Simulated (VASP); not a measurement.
Wanted: the native input for a VASP 6.6.1 run.

```yaml
Task: relaxation of shape and atoms at fixed volume
Functional: r2SCAN
Potentials_or_basis: VASP PAW PBE potentials, release 64 (In_d, As)
Cutoff: 600 eV
k_mesh: 9 × 9 × 5
Occupations: gaussian, width 0.03 eV
Spin: no spin polarisation
Further_INCAR_settings: ALGO = Normal; EDIFF = 1e-07; IBRION = 2; EDIFFG = -0.01; NSW = 40; ISIF = 4
```

The structure of InAs lies in POSCAR:

```
InAs                                    
1.0
    4.2230327527     -0.0000000000      0.0000000000
   -2.1115163764      3.6572536448      0.0000000000
    0.0000000000     -0.0000000000      6.9413168085
  In              As            
     2     2
Direct
     0.6666666699999979    0.3333333300000021    0.5005696496105575
     0.3333333300000021    0.6666666699999979    0.0005696496105575
     0.6666666699999979    0.3333333300000021    0.8749303503894378
     0.3333333300000021    0.6666666699999979    0.3749303503894378
```

Measurements of this composition are mostly on another form, of space group No. 216.

The cell isn't the ideal one: a relaxed cell with its volume scaled by 0.94.

These files were run (other wordings do the same):

INCAR

```
  PREC = Accurate
  ENCUT = 600
  EDIFF = 1E-7
  ISMEAR = 0
  SIGMA = 0.03
  LREAL = F
  LASPH = T
  NELM = 80
  ALGO = Normal
  ISIF = 4
  LWAVE = F
  LCHARG = F
  METAGGA = R2SCAN
  LMIXTAU = T
  IBRION = 2
  NSW = 40
  EDIFFG = -0.01
```

KPOINTS

```
regular mesh
0
Gamma
  9 9 5
```

Potentials or basis: VASP PAW PBE potentials, release 64 (In_d, As).

Command:

```console
$ cat potpaw_PBE.64/In_d/POTCAR potpaw_PBE.64/As/POTCAR > POTCAR
$ mpirun -np 1 vasp_std > vasp.out
```

Results of the run:

```json
{
  "Energy gained by relaxing": "0.0 meV/atom",
  "Ionic steps": "2",
  "Pressure after relaxing": "4.1 GPa",
  "Largest force after relaxing": "0.003 eV/Å",
  "Band gap on the k mesh": "0.47 eV, direct"
}
```

Caveat: the PAW data sets were made with another functional, which shifts forces and pressure a little; spin-orbit coupling is left out, which moves the levels of the heavy elements.

It took 4.8 min on 1 thread of Intel(R) Xeon(R) 6975P-C (Granite Rapids), with other jobs on the host, peak memory 0.34 GiB.
